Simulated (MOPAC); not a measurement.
# How the settings of MOPAC move a run on Si

Simulated with MOPAC 23.2.5. This is a test of settings. The cell began as a database structure and was relaxed with r2SCAN in plane waves (unnamed code). All runs are without spin polarisation.

The symmetry is P6_3/mmc (No. 194, hexagonal); a = 3.832 Å, c = 6.341 Å in the conventional setting, 20.16 Å³ an atom. Si has 4 Si at 2.35–2.37 Å.

The base run uses PM7 on a cluster of 72 atoms.

```
PM7 1SCF GRADIENTS AUX(PRECISION=6) THREADS=1
crystal as a cluster of 3x3x2 conventional cells

Si -0.000000 1 2.212474 1 0.399886 1
Si 1.916058 1 1.106237 1 3.570506 1
Si -0.000000 1 2.212474 1 2.770733 1
Si 1.916058 1 1.106237 1 5.941352 1
Si -0.000000 1 2.212474 1 6.741125 1
Si 1.916058 1 1.106237 1 9.911744 1
Si -0.000000 1 2.212474 1 9.111972 1
Si 1.916058 1 1.106237 1 12.282591 1
Si -1.916058 1 5.531184 1 0.399886 1
Si 0.000000 1 4.424947 1 3.570506 1
Si -1.916058 1 5.531184 1 2.770733 1
Si 0.000000 1 4.424947 1 5.941352 1
Si -1.916058 1 5.531184 1 6.741125 1
Si 0.000000 1 4.424947 1 9.911744 1
Si -1.916058 1 5.531184 1 9.111972 1
Si 0.000000 1 4.424947 1 12.282591 1
Si -3.832117 1 8.849895 1 0.399886 1
Si -1.916058 1 7.743658 1 3.570506 1
Si -3.832117 1 8.849895 1 2.770733 1
Si -1.916058 1 7.743658 1 5.941352 1
Si -3.832117 1 8.849895 1 6.741125 1
Si -1.916058 1 7.743658 1 9.911744 1
[... 36 lines left out ...]
Si 5.748175 1 5.531184 1 2.770733 1
Si 7.664234 1 4.424947 1 5.941352 1
Si 5.748175 1 5.531184 1 6.741125 1
Si 7.664234 1 4.424947 1 9.911744 1
Si 5.748175 1 5.531184 1 9.111972 1
Si 7.664234 1 4.424947 1 12.282591 1
Si 3.832117 1 8.849895 1 0.399886 1
Si 5.748175 1 7.743658 1 3.570506 1
Si 3.832117 1 8.849895 1 2.770733 1
Si 5.748175 1 7.743658 1 5.941352 1
Si 3.832117 1 8.849895 1 6.741125 1
Si 5.748175 1 7.743658 1 9.911744 1
Si 3.832117 1 8.849895 1 9.111972 1
Si 5.748175 1 7.743658 1 12.282591 1
Tv 11.496350 1 0.000000 1 0.000000 1
Tv -5.748175 1 9.956131 1 0.000000 1
Tv 0.000000 1 0.000000 1 12.682477 1
```

Command: `mopac run.mop`. It took 20 s on 1 thread of Arm Neoverse V1 (shared host), peak memory 0.13 GiB.

It converged with a gap of 6.50 eV. MOPAC's gap is a Hartree-Fock orbital gap, usually far wider than a measured one, and its energy is the heat of formation.

Each further run moved one setting: method (Hamiltonian); CUTOFP (reach of the lattice sums in Å); cluster (size of the cluster in conventional cells). Changes are from the base run, which isn't itself converged in every setting; energies of another Hamiltonian, functional, basis or charge aren't compared.

```csv
setting,how it ended,gap change (eV),energy change (meV/atom),time (s)
method = AM1,converged,-0.43,–,2.7
method = MNDO,converged,0.07,–,2.4
CUTOFP = 40,converged,0.00,0.0,25
method = RM1,refused,–,–,0.08
method = PM8 (poor on purpose),refused,–,–,0.06
cluster = 1x1x1 (poor on purpose),refused,–,–,0.06
```

CUTOFP = 40 changes nothing that matters here. With method = RM1 nothing was computed: the Hamiltonian has no parameters for an element here. With method = PM8 nothing was computed: the Hamiltonian has no parameters for an element here. With cluster = 1x1x1 nothing was computed: the program stopped at its input check.

The end of the log, shortened, for method = RM1:

```
          CARTESIAN COORDINATES
    NO.       ATOM           X           Y           Z
 DATA ARE NOT AVAILABLE FOR ELEMENT NO. 14
          SOME ELEMENTS HAVE BEEN SPECIFIED FOR WHICH
          NO PARAMETERS ARE AVAILABLE.  CALCULATION STOPPED.
          Parameters for some elements are missing
           Empirical Formula: Si72  =    72 atoms
 *     Error and normal termination messages reported in this calculation     *
 * Parameters for some elements are missing                                   *
 * JOB ENDED NORMALLY                                                         *
 TOTAL JOB TIME:             0.01 SECONDS
 == MOPAC DONE ==
```
